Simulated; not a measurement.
Crystal: GdTl.

```
Tl Gd
1.0
     3.81356    0.00000    0.00000
     0.00000    3.81356    0.00000
     0.00000    0.00000    3.81356
Tl Gd
1 1
Direct
  0.50000 0.50000 0.50000
  0.00000 0.00000 0.00000
```

The cell comes from a database or a generator and needn't be the stable form of this composition.

* Program: an electronic-structure code
* Task: single point
* Functional: PBE
* Potentials or basis: built-in PAW
* Cutoff: 420 eV (not typed: the program's choice for these potentials)
* k mesh: 7 × 7 × 7
* Occupations: fermi-dirac, width 0.05 eV
* Spin: collinear spin, ferromagnetic start
* Starting moments: [0.0, 7.0] μB

On this cell: pressure 1.7 GPa; largest force zero by symmetry; net moment 7.24 μB per cell; site moments Tl -0.02; Gd +7.07 μB; band gap on the k mesh none (metal or under the smearing width).

The same run follows on a disturbed copy (atoms moved at random, drawn with an rms of 0.05 Å):

```
Tl Gd
1.0
     3.81356    0.00000    0.00000
     0.00000    3.81356    0.00000
     0.00000    0.00000    3.81356
Tl Gd
1 1
Cartesian
  1.8667 1.9178 1.9184
  -0.0273 -0.0354 -0.0206
```

Question: What changes?

Answer: The energy (extrapolated to zero smearing) moves by +2.0 meV/atom; pressure 1.7 GPa; largest force 0.141 eV/Å; net moment 7.24 μB per cell; site moments Tl -0.02; Gd +7.05 μB; band gap on the k mesh none (metal or under the smearing width).

Forces in eV/Å, atoms in the order of the input:
```
Tl   0.031 -0.113 -0.079
Gd  -0.031  0.113  0.079
```

Caveats: without U or exact exchange the f levels are misplaced, which can shift volumes.

Cost: of two timed runs behind this (PBE single point; inputs of 2 atoms), the shorter took 3.2 s of wall time and the longer 40 s, on 2 threads of Arm Neoverse V1. Launch command: `dft run input.yaml --threads 2 --pin off --max-ram 5120MiB --backend cpu --events-out ev --progress --plain --runs-dir out`. The hosts were shared with other jobs. The program was a development build.
